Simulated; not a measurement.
Runs of the program on CsBr. It takes space group Pm-3m (No. 221, cubic). Conventional cell: a = 4.326 Å, b = 4.326 Å, c = 4.326 Å, α = 90.00°, β = 90.00°, γ = 90.00°. Cs (site symmetry m-3m) is surrounded by 8 Br at 3.75 Å. Around Br (site symmetry m-3m) lie 8 Cs at 3.75 Å. The cell comes from a database or a generator and needn't be the stable form of this composition.

```csv
task,potentials or basis,spin,cell,cutoff (eV),gap on the mesh (eV),pressure (GPa),relaxed volume (Å³/atom)
band structure,"all-electron LAPW, scalar-relativistic",off,as given,100,(a),0.6,-
relaxation of cell and atoms,"all-electron LAPW, relativistic spinors","SOC, no magnetisation",relaxed,-,4.11,0.0,42.19
band structure,"all-electron LAPW, relativistic spinors","SOC, no magnetisation",as given,102,4.25,0.6,-
relaxation of cell and atoms,"all-electron LAPW, scalar-relativistic",off,relaxed,-,4.28,0.0,(b)
```

Alike in all rows: level PBE; k mesh 5 × 5 × 5; smearing fermi-dirac 0.05 eV; basis error allowed 0.001 eV/atom.

Question: Estimate the missing entries.

Answer: (a) 4.43; (b) 42.20.

Caveats: spin-orbit coupling is left out, which moves the levels of the heavy elements (some runs); an odd mesh through Γ misses points on the zone boundary, where band edges often lie (some runs).

A k mesh can miss the band edges, and rows without SOC leave out spin-orbit coupling on Br, Cs.

Wall-clock times with 2 atoms in the input: PBE band structure, 4.8 s; PBE cell relaxation, 7.2 s; PBE band structure with spin-orbit coupling, 38 s; PBE cell relaxation with spin-orbit coupling, 62 s. They ran on one thread of Arm Neoverse V1. Each time covers all that its run computed. The hosts were shared with other jobs. The program was a development build.
